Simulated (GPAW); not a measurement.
A run of GPAW 26.7.0 is set up as follows.

File run.py:

```python
import json
import numpy as np
from ase import Atoms
from ase.constraints import FixSymmetry
from ase.io import write
from ase.optimize import BFGS
from ase.spacegroup import crystal
from contextlib import redirect_stdout
from io import StringIO
from phonopy import Phonopy
from phonopy.structure.atoms import PhonopyAtoms
from gpaw import GPAW, PW, setup_paths
from gpaw.berryphase import polarization_phase

setup_paths.insert(0, '.')

# Hf 1a
# S 2d
atoms = crystal(['Hf', 'S'],
                basis=[[0.0, 0.0, 0.0],
                       [0.3333333333, 0.6666666667, 0.23604795]],
                spacegroup=164, setting=1,  # P-3m1
                cellpar=[3.63966418, 3.63966418, 6.05556247, 90.0, 90.0, 120.0],
                primitive_cell=True)

calc = GPAW(mode=PW(510),
            xc='BLYP',
            kpts={'size': (4, 4, 3), 'gamma': True},
            occupations={'name': 'fermi-dirac', 'width': 0.01},
            nbands=24,
            convergence={'density': 1e-06, 'eigenstates': 1e-09},
            eigensolver='davidson',
            maxiter=150,
            txt='gpaw.txt')
atoms.calc = calc
atoms.set_constraint(FixSymmetry(atoms))
BFGS(atoms, trajectory='relax.traj', logfile='-').run(fmax=0.005, steps=40)
atoms.set_constraint()
energy = atoms.get_potential_energy()
forces = atoms.get_forces()
stress = atoms.get_stress()
calc.write('gs.gpw')
write('result.traj', atoms)
print('Cell:', atoms.cell.cellpar().round(4))
print(atoms.get_scaled_positions().round(5))

n = len(atoms)
unit = PhonopyAtoms(symbols=atoms.get_chemical_symbols(), cell=atoms.cell[:], scaled_positions=atoms.get_scaled_positions())
ph = Phonopy(unit, supercell_matrix=np.eye(3, dtype=int), primitive_matrix=np.eye(3), symprec=1e-4)
ph.generate_displacements(distance=0.01, is_plusminus=True)
forces, phases = [], []
for i, move in enumerate(ph.dataset['first_atoms']):
    b = atoms.copy()
    b.positions[move['number']] += move['displacement']
    c = GPAW(mode=PW(510),
             xc='BLYP',
             kpts={'size': (4, 4, 3), 'gamma': True},
             occupations={'name': 'fermi-dirac', 'width': 0.01},
             nbands=24,
             convergence={'density': 1e-06, 'eigenstates': 1e-09},
             eigensolver='davidson',
             maxiter=150,
             symmetry='off',
             txt=f'disp-{i:02d}.txt')
    b.calc = c
    f = b.get_forces()
    forces.append(f - f.mean(axis=0))
    with redirect_stdout(StringIO()):
        phases.append(polarization_phase(calc=c)['phase_c'])
    print(move['number'], np.round(move['displacement'], 4), 'phases', phases[-1].round(5), flush=True)

# each pair of opposite moves, with its images under the space group
ops, cell, spos = ph.symmetry.symmetry_operations, atoms.cell[:].T, atoms.get_scaled_positions()
moves, dipoles = [[] for a in atoms], [[] for a in atoms]
for move, up, down in zip(ph.dataset['first_atoms'][::2], phases[::2], phases[1::2]):
    dphi = (up - down + np.pi) % (2 * np.pi) - np.pi
    dp = dphi @ atoms.cell[:] / (2 * np.pi)  # e A
    for w, t in zip(ops['rotations'], ops['translations']):
        x = w @ spos[move['number']] + t - spos
        b = np.linalg.norm(x - x.round(), axis=1).argmin()
        R = cell @ w @ np.linalg.inv(cell)
        moves[b].append(R @ move['displacement'] * 2)
        dipoles[b].append(R @ dp)
Z = np.array([np.linalg.lstsq(np.array(u), np.array(p), rcond=None)[0].T for u, p in zip(moves, dipoles)])  # Z[a, i, j] = dp_i / du_j
ph.forces = forces
ph.produce_force_constants()
ph.symmetrize_force_constants()
H = ph.force_constants.transpose(0, 2, 1, 3).reshape((3 * n, 3 * n))
rule = Z.sum(axis=0)
print('Sum of the charges:')
print(rule.round(4))
Z -= rule / n
for a in atoms:
    print(a.symbol)
    print(Z[a.index].round(3))
w = np.repeat(atoms.get_masses()**-0.5, 3)
omega2, modes = np.linalg.eigh(H * w * w[:, None])
nu = np.sign(omega2) * abs(omega2)**0.5 * 521.4709  # cm^-1
dipoles = np.einsum('aij,ajm->mi', Z, (modes * w[:, None]).reshape((n, 3, -1)))  # e / amu^0.5
optical = np.argsort(abs(omega2))[3:]
eps_ion = sum(np.outer(dipoles[m], dipoles[m]) / omega2[m] for m in optical) * 4 * np.pi * 14.399645 / atoms.get_volume()
for m in range(3 * n):
    print(f'{nu[m]:9.2f} cm^-1  IR {(dipoles[m]**2).sum():8.4f} e^2/amu')
print('Lattice part of the dielectric tensor:')
print(eps_ion.round(3))
json.dump({'Z': Z.tolist(), 'rule': rule.tolist(), 'nu': nu.tolist(), 'ir': (dipoles**2).sum(1).tolist(), 'eps_ion': eps_ion.tolist()},
          open('born.json', 'w'))
```

Potentials or basis: PAW data sets generated in the run's folder for this functional, pw.

Run with:

```bash
$ gpaw-setup -f BLYP Hf S
$ OMP_NUM_THREADS=1 python run.py
```

Predict the Born charges (mean of the diagonal).

Hf +5.13; S -2.56 e.

Predict the highest phonon frequency at Γ, LO-TO splitting left out.

327 cm⁻¹.

Predict the band gap on the k mesh.

1.20 eV, indirect (least direct gap 1.99 eV).

Stress tensor (GPa, compression positive):
```
4.82 0.00 0.00
0.00 4.82 0.00
0.00 0.00 2.23
```

Caveat: the k mesh is coarse (spacing up to 0.50 Å⁻¹), so the values aren't converged; the cell is more than 3 GPa from zero pressure, which shifts response properties; the cutoff is short for stress and forces, so pressures can be off by a GPa or more; the LO-TO splitting is left out; spin-orbit coupling is left out, which moves the levels of the heavy elements; an odd mesh through Γ misses points on the zone boundary, where band edges often lie; this functional lacks dispersion, which binds the layers, so the pressure and a relaxed spacing across them are unreliable.

Timing: the GPAW run behind this (3 atoms in its input) needed 1.7 min (wall time) on one thread of AMD EPYC 7R13 (Zen 3). The host was shared with other jobs, which can slow a run.
